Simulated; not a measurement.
# B3Ru2: one candidate of a structure search

Aim: relax a trial structure of B3Ru2 and see where it ends.

Program: an electronic-structure code. Level of theory: DFT PBE, scalar-relativistic, plane waves, PAW. These are calculated values, not measurements.

## 1. The starting structure

Symmetry: P6_3/mmc, No. 194, hexagonal system. Conventional cell: a = 2.905 Å, b = 2.905 Å, c = 12.812 Å, α = 90.00°, β = 90.00°, γ = 120.00°. B (site symmetry 3m) has 3 B at 1.82 Å and 4 Ru at 2.15 to 2.21 Å as nearest neighbours. B (site symmetry -6m2) has 6 Ru at 2.19 Å as nearest neighbours. Ru (site symmetry 3m) is surrounded by 7 B at 2.15 to 2.21 Å.

Structure file:

```
B Ru
1.0
     2.90510    0.00000    0.00000
    -1.45255    2.51589    0.00000
     0.00000    0.00000   12.81250
B Ru
6 4
Direct
  0.33333 0.66667 0.97220
  0.66667 0.33333 0.47220
  0.33333 0.66667 0.52780
  0.66667 0.33333 0.02780
  0.33333 0.66667 0.75000
  0.66667 0.33333 0.25000
  0.33333 0.66667 0.13985
  0.66667 0.33333 0.63985
  0.33333 0.66667 0.36015
  0.66667 0.33333 0.86015
```

The start is a polymorph listed in a database, not an invented cell.

## 2. The guess as it stands, on a coarse mesh

The input, input.yaml:

```yaml
crystal:
  lattice:
    - [2.9050999, 0.0, 0.0]
    - [-1.45254995, 2.51589031, 0.0]
    - [0.0, 0.0, 12.8125]
  atoms:
    - { symbol: B, position: [0.33333333, 0.66666667, 0.97219998] }
    - { symbol: B, position: [0.66666667, 0.33333333, 0.47219998] }
    - { symbol: B, position: [0.33333333, 0.66666667, 0.52780002] }
    - { symbol: B, position: [0.66666667, 0.33333333, 0.02780002] }
    - { symbol: B, position: [0.33333333, 0.66666667, 0.75] }
    - { symbol: B, position: [0.66666667, 0.33333333, 0.25] }
    - { symbol: Ru, position: [0.33333333, 0.66666667, 0.13985001] }
    - { symbol: Ru, position: [0.66666667, 0.33333333, 0.63985001] }
    - { symbol: Ru, position: [0.33333333, 0.66666667, 0.36014999] }
    - { symbol: Ru, position: [0.66666667, 0.33333333, 0.86014999] }
basis:
  ecutwfc: 420
kpoints:
  mp_grid: { grid: [6, 6, 2] }
hamiltonian:
  xc: pbe
scf:
  occupations: { method: gaussian, width: 0.1 }
  lower_state_search: "off"
output:
  forces: true
  stress: true
  eigenvalues: true
```

Launch:

```console
$ dft run input.yaml --threads 1 --pin off --max-ram 2560MiB --backend cpu --events-out ev --progress --plain --runs-dir out
```

The session goes on with these runs: rough relaxation on the coarse mesh; spin check on a coarse mesh; final relaxation.

Q: Predict the outcome of this session. Wanted: conventional cell; volume; energy over the elements; gap on the mesh.

As calculated:

| quantity | value |
| --- | --- |
| symmetry at the end (tolerance 0.05 Å) | space group P6_3/mmc (No. 194) |
| conventional cell | a = 2.919 Å, b = 2.919 Å, c = 12.816 Å, α = 90.00°, β = 90.00°, γ = 120.00° |
| volume | 9.46 Å³/atom |
| energy over the elements | -0.33 eV/atom |
| gap on the mesh | none (metal) |

**Reading.** The space group P6_3/mmc (No. 194) is kept, and the volume per atom grows by 1.0 % from the first guess. It lies below the elements, which doesn't yet make it stable: competing phases were not computed in this session. No finished test with a distortion of lower symmetry is shown, so the end may be a saddle point. Other magnetic orders were not searched.

Wall-clock times with 10 atoms in the input, where recorded: PBE single point (2 runs), 2.3 to 7.5 s each; PBE cell relaxation (2 runs), 11 to 31 s each. They ran on one thread of Intel Xeon 6975P-C (Granite Rapids). The times give a sense of scale, and aren't a controlled comparison. The hosts were shared with other jobs. The program was a development build.
